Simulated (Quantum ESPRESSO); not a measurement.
A run of Quantum ESPRESSO 7.5:

Contents of pw.in:

```
&CONTROL
  calculation = 'scf'
  prefix = 'pwscf'
  outdir = './tmp'
  pseudo_dir = './pseudo'
  tprnfor = .true.
  tstress = .true.
  disk_io = 'low'
/
&SYSTEM
  ibrav = 0
  nat = 3
  ntyp = 2
  ecutwfc = 36
  ecutrho = 216
  nbnd = 22
  occupations = 'smearing'
  smearing = 'mv'
  degauss = 0.00999582
/
&ELECTRONS
  conv_thr = 6d-10
  electron_maxstep = 120
  mixing_beta = 0.3
/
ATOMIC_SPECIES
Hf   178.4900 Hf.LDA_PW-JTH.UPF
Te   127.6000 Te.LDA_PW-JTH.UPF
CELL_PARAMETERS angstrom
   3.9924001523    0.0000000000    0.0000000000
  -1.9962000762    3.4575199540    0.0000000000
   0.0000000000    0.0000000000    7.0323627100
ATOMIC_POSITIONS crystal
Hf     0.0000000000    0.0000000000    0.0000000000
Te     0.6666666667    0.3333333333    0.7526993500
Te     0.3333333333    0.6666666667    0.2473006500
K_POINTS automatic
6 6 4 0 0 0
HUBBARD {ortho-atomic}
U Hf-5d 0.0001
```

scf2.in

```
&CONTROL
  calculation = 'scf'
  prefix = 'pwscf'
  outdir = './tmp'
  pseudo_dir = './pseudo'
  tprnfor = .true.
  tstress = .true.
  disk_io = 'low'
/
&SYSTEM
  ibrav = 0
  nat = 3
  ntyp = 2
  ecutwfc = 36
  ecutrho = 216
  nbnd = 22
  occupations = 'smearing'
  smearing = 'mv'
  degauss = 0.00999582
/
&ELECTRONS
  conv_thr = 1d-13
  electron_maxstep = 120
  mixing_beta = 0.3
  startingpot = 'file'
  startingwfc = 'file'
/
ATOMIC_SPECIES
Hf   178.4900 Hf.LDA_PW-JTH.UPF
Te   127.6000 Te.LDA_PW-JTH.UPF
CELL_PARAMETERS angstrom
   3.9924001523    0.0000000000    0.0000000000
  -1.9962000762    3.4575199540    0.0000000000
   0.0000000000    0.0000000000    7.0323627100
ATOMIC_POSITIONS crystal
Hf     0.0000000000    0.0000000000    0.0000000000
Te     0.6666666667    0.3333333333    0.7526993500
Te     0.3333333333    0.6666666667    0.2473006500
K_POINTS automatic
6 6 4 0 0 0
HUBBARD {ortho-atomic}
U Hf-5d 0.0001
```

The input hp.in:

```
&INPUTHP
  prefix = 'pwscf'
  outdir = './tmp'
  nq1 = 2
  nq2 = 2
  nq3 = 2
  conv_thr_chi = 1d-06
  niter_max = 80
  iverbosity = 1
  alpha_mix(1) = 0.15
/
```

Potentials or basis: JTH 2.0 LDA.

Command:

```bash
$ OMP_NUM_THREADS=1 pw.x -in pw.in > pw.out
$ OMP_NUM_THREADS=1 pw.x -in scf2.in > scf2.out
$ OMP_NUM_THREADS=1 hp.x -in hp.in > hp.out
```

Hardware: 1 thread of Arm Neoverse V1, with other jobs on the host.

Q: Estimate the wall time of this run.

A: It took 10 min on 1 thread of Arm Neoverse V1, with other jobs on the host, peak memory 0.19 GiB. Counts: scf iterations 15, k pools 1, bands 22, k points 24, g dense 35109.
